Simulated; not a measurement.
YbS:

```
Yb S
1.0
     0.00000    2.83850    2.83850
     2.83850    0.00000    2.83850
     2.83850    2.83850    0.00000
Yb S
1 1
Direct
  0.50000 0.50000 0.50000
  0.00000 0.00000 0.00000
```

- Program: an electronic-structure code
- Task: relaxation of cell and atoms
- Functional: PBE
- Dispersion: D3(BJ)-ATM
- Potentials or basis: built-in PAW
- Cutoff: 420 eV (not typed: the program's choice for these potentials)
- k mesh: 8 × 8 × 8
- Occupations: fermi-dirac, width 0.05 eV
- Spin: collinear spin, ferromagnetic start
- Starting moments: [1.0, 0.0] μB

At the start: volume 22.87 Å³/atom.

Q: Where does the relaxation end?

A: It ends after 7 steps and the volume is 20.83 Å³/atom (-8.9 %); space group Fm-3m (No. 225, to 0.05 Å); moment 0.00 μB per cell.

The path:
| step | energy change (eV) | largest force (eV/Å) | volume (Å³) |
| --- | --- | --- | --- |
| 1 | 0.0000 | 0.0000 | 45.74 |
| 2 | -0.0533 | 0.0000 | 39.80 |
| 3 | -0.0718 | 0.0000 | 41.99 |
| 4 | -0.0723 | 0.0000 | 41.70 |
| 5 | -0.0716 | 0.0000 | 41.70 |
| 6 | -0.0716 | 0.0000 | 41.66 |
| 7 | -0.0716 | 0.0000 | 41.66 |

Final structure:
```
Yb S
1.0
     0.00000    2.75156    2.75156
     2.75156    0.00000    2.75156
     2.75156    2.75156    0.00000
Yb S
1 1
Direct
  0.50000 0.50000 0.50000
  0.00000 0.00000 0.00000
```

Caveat: the plane-wave basis is chosen anew once the cell has moved, so the energies of steps on either side of that aren't comparable; without U or exact exchange the f levels are misplaced, which can shift volumes; pairwise dispersion overbinds metals, which lowers pressure and volume; the starting moments weren't kept.

The run behind this (2 atoms in its input) took 15 s of wall time on 2 threads of Intel Xeon Platinum 8488C (Sapphire Rapids), with a peak memory of 0.4 GiB. The command was `dft run input.yaml --threads 2 --pin off --max-ram 5632MiB --backend cpu --events-out ev --progress --plain --runs-dir out`. The host was shared, so the time is rough. The program was a development build.
